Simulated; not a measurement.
**Relaxation of TiPt8Se18**

Method: DFT PBE, scalar-relativistic, plane waves, PAW. (420 eV cutoff, 2×2×2 k-mesh, shifted by half a step, Gaussian smearing of 0.01 eV, collinear spin)

What was changed: Ti on a Pt site (Wyckoff letter a), charge +1, atoms relaxed at the host's cell.

Spin-orbit coupling is left out, which matters for the bands and energies of heavy elements.

In a supercell of 27 atoms the defect feels its periodic images, and the cell reads as a metal on the mesh, so a level in the gap can't be told from a carrier in the bands.

Command:

```bash
dft run input.yaml --threads 4 --pin off --max-ram 10240MiB --backend cpu --events-out ev --progress --plain --runs-dir out
```

Input:

```yaml
crystal:
  lattice:
    - [-5.627339259, -3.248945836, 6.5013327979]
    - [5.627339259, -3.248945836, 6.5013327979]
    - [0.0, 6.497891672, 6.5013327979]
  atoms:
    - { symbol: Ti, position: [0.6728874108, -0.0351108822, 0.3635477416], spin: 2.0 }
    - { symbol: Pt, position: [0.6677189725, 0.6699004116, 0.6619332186] }
    - { symbol: Pt, position: [0.3331641389, 0.3333013166, 0.3304856407] }
    - { symbol: Pt, position: [0.9969212915, 0.6693709965, 0.3302049483] }
    - { symbol: Pt, position: [0.3383687646, 0.001851779, 0.6631406822] }
    - { symbol: Pt, position: [0.6679098021, 0.3316107958, 0.0003109463] }
    - { symbol: Pt, position: [0.3355660004, 0.6684629368, -0.0013663498] }
    - { symbol: Pt, position: [1.00011415, 0.3335371743, 0.6634917202] }
    - { symbol: Pt, position: [1.0029443356, 0.0017755719, -0.0014317571] }
    - { symbol: Se, position: [0.7081518826, 0.6862028874, 0.3698451905] }
    - { symbol: Se, position: [0.7100845298, 0.3802355394, 0.7084724203] }
    - { symbol: Se, position: [0.3752069298, 0.0444560403, 0.368741607] }
    - { symbol: Se, position: [0.0424600808, 0.3797496985, 0.3732647197] }
    - { symbol: Se, position: [0.3788870255, 0.7131506761, 0.7095564317] }
    - { symbol: Se, position: [0.7130539937, 0.0415507135, 0.0460750198] }
    - { symbol: Se, position: [0.3791744255, 0.3785762208, 0.04212174] }
    - { symbol: Se, position: [0.0495641849, 0.0438639853, 0.7080638105] }
    - { symbol: Se, position: [0.046078972, 0.7134978741, 0.0409978525] }
    - { symbol: Se, position: [0.6249919153, 0.2840589175, 0.2889538838] }
    - { symbol: Se, position: [0.6328904769, 0.9600705989, 0.640844688] }
    - { symbol: Se, position: [0.2858224335, 0.6242580286, 0.2883343008] }
    - { symbol: Se, position: [0.9623179571, 0.9574478785, 0.2909791465] }
    - { symbol: Se, position: [0.2896705185, 0.2909751109, 0.6187674212] }
    - { symbol: Se, position: [0.6255281869, 0.6235153548, 0.9515258233] }
    - { symbol: Se, position: [0.2933784458, 0.9586904129, 0.9527142472] }
    - { symbol: Se, position: [0.9564681258, 0.6225819616, 0.6189529383] }
    - { symbol: Se, position: [0.9566151028, 0.2901597041, 0.9533084803] }
  host:
    lattice:
      - [3.751559506, 0.0, 0.0]
      - [-1.875779753, 3.248945836, 0.0]
      - [0.0, 0.0, 6.5013327979]
    atoms:
      - { symbol: Pt, position: [0.0, 0.0, 0.0] }
      - { symbol: Se, position: [0.6666666667, 0.3333333333, 0.799030752] }
      - { symbol: Se, position: [0.3333333333, 0.6666666667, 0.200969248] }
total_charge: 1
basis:
  ecutwfc: 420
  xc_grid: 2
kpoints:
  mp_grid: { grid: [2, 2, 2], shift: [0.5, 0.5, 0.5] }
hamiltonian:
  xc: pbe
scf:
  occupations: { method: gaussian, width: 0.01 }
output:
  forces: true
  stress: false
  eigenvalues: true
  populations: true
  charged_corrections:
    defect_position: [0.66666667, 0.0, 0.33333333]
    epsilon: [[17.6831, 0.0, 0.0], [0.0, 17.6831, 0.0], [0.0, 0.0, 5.238]]
  write_density: true
  write_potential: true
  elf: true
  volumetric_format: npy
magnetization:
  spin_polarized: true
relax:
  adjacent_minimum: "off"
  f_tol: 0.025
  max_steps: 45
```

F is the free energy.

Steps:

| step | F − F(1) (eV) | largest force component (eV/Å) |
| --- | --- | --- |
| 1 | 0.0000 | 0.385 |
| 2 | 0.0148 | 0.465 |
| 3 | -0.0693 | 0.045 |
| 4 | -0.0698 | 0.011 |

Relaxed structure:

```cif
data_structure
_symmetry_space_group_name_H-M 'P 1'
_symmetry_Int_Tables_number 1
_cell_length_a 9.1918
_cell_length_b 9.1918
_cell_length_c 9.1918
_cell_angle_alpha 75.499
_cell_angle_beta 75.499
_cell_angle_gamma 75.499
_cell_volume 713.18
loop_
_atom_site_label
_atom_site_type_symbol
_atom_site_fract_x
_atom_site_fract_y
_atom_site_fract_z
_atom_site_occupancy
Ti1 Ti 0.66655 0.96102 0.37208 1
Pt1 Pt 0.66850 0.67019 0.66139 1
Pt2 Pt 0.33307 0.33376 0.32852 1
Pt3 Pt 0.99675 0.66853 0.32912 1
Pt4 Pt 0.34056 0.00223 0.66247 1
Pt5 Pt 0.66849 0.33323 0.99825 1
Pt6 Pt 0.33603 0.66993 0.99770 1
Pt7 Pt 0.00099 0.33364 0.66151 1
Pt8 Pt 0.00370 0.00280 0.99766 1
Se1 Se 0.70465 0.68371 0.37212 1
Se2 Se 0.71114 0.38137 0.70764 1
Se3 Se 0.37494 0.04317 0.37179 1
Se4 Se 0.04317 0.37958 0.37198 1
Se5 Se 0.37940 0.71369 0.70898 1
Se6 Se 0.71573 0.04402 0.05535 1
Se7 Se 0.37932 0.38062 0.03991 1
Se8 Se 0.05225 0.04414 0.70716 1
Se9 Se 0.04672 0.71438 0.03964 1
Se10 Se 0.62108 0.27636 0.28752 1
Se11 Se 0.63257 0.95942 0.64867 1
Se12 Se 0.28508 0.62404 0.28720 1
Se13 Se 0.96001 0.95903 0.28805 1
Se14 Se 0.29028 0.29180 0.61692 1
Se15 Se 0.62585 0.62381 0.95025 1
Se16 Se 0.29379 0.95950 0.95145 1
Se17 Se 0.95768 0.62238 0.61765 1
Se18 Se 0.95767 0.29140 0.95083 1
```

The run converged. It took 3.5 min on 4 threads of Intel(R) Xeon(R) 6975P-C (Granite Rapids), with other jobs on the host, peak memory 4 GiB.